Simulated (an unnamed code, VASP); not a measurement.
**TiSi: VASP beside the unnamed code**

```
Ti Si
1.0
     3.61800    0.00000    0.00000
     0.00000    6.49200    0.00000
     0.00000    0.00000    4.97300
Ti Si
4 4
Direct
  0.00000 0.50000 0.00000
  0.50000 0.50000 0.50000
  0.50000 0.00000 0.50000
  0.00000 0.00000 0.00000
  0.00000 0.76600 0.62500
  0.00000 0.23400 0.62500
  0.50000 0.28800 0.07800
  0.50000 0.71200 0.07800
```

Alike in both runs: task single point; functional PBEsol; k mesh 6 × 4 × 4; occupations gaussian, width 0.1 eV; no spin polarisation.

```csv
,VASP,unnamed code
version,VASP 6.6.1,unnamed code
potentials or method,"VASP PAW PBE potentials, release 64 (Ti_sv, Si)","scalar-relativistic, plane waves, PAW"
plane-wave cutoff (eV),520,420
valence electrons in the cell,64,64
```

VASP gave:

* gap on the k mesh at the Fermi level (eV): none
* pressure (GPa): 13.1
* largest component of the traceless stress (GPa): 12.40
* rms of the force components (eV/Å): 1.286

Estimate the unnamed code's values.

gap on the k mesh at the Fermi level (eV): none; pressure (GPa): 13.0; largest component of the traceless stress (GPa): 12.36; rms of the force components (eV/Å): 1.285.

Atom by atom the forces differ by 0.004 eV/Å (rms over components). A gap of «none» marks a metal or a gap that the smearing closes.

Caveats: the PAW data sets were made with another functional, which shifts forces and pressure a little (VASP).

How long it took:

|  | VASP | unnamed code |
| --- | --- | --- |
| wall time | not given | 8.3 s |
| run on | 1 core | 2 threads |
| processor | AMD EPYC 9R45 (Zen 5) | Arm Neoverse V1 |
| launch command | `mpirun -np 1 vasp_std > vasp.out` | `dft run input.yaml --threads 2 --pin off --max-ram 5120MiB --backend cpu --events-out ev --progress --plain --runs-dir out` |

Each run was timed once on a shared host, so it is rough. A time includes anything else that the run computed. The unnamed code was a development build. These times show the scale of the cost.
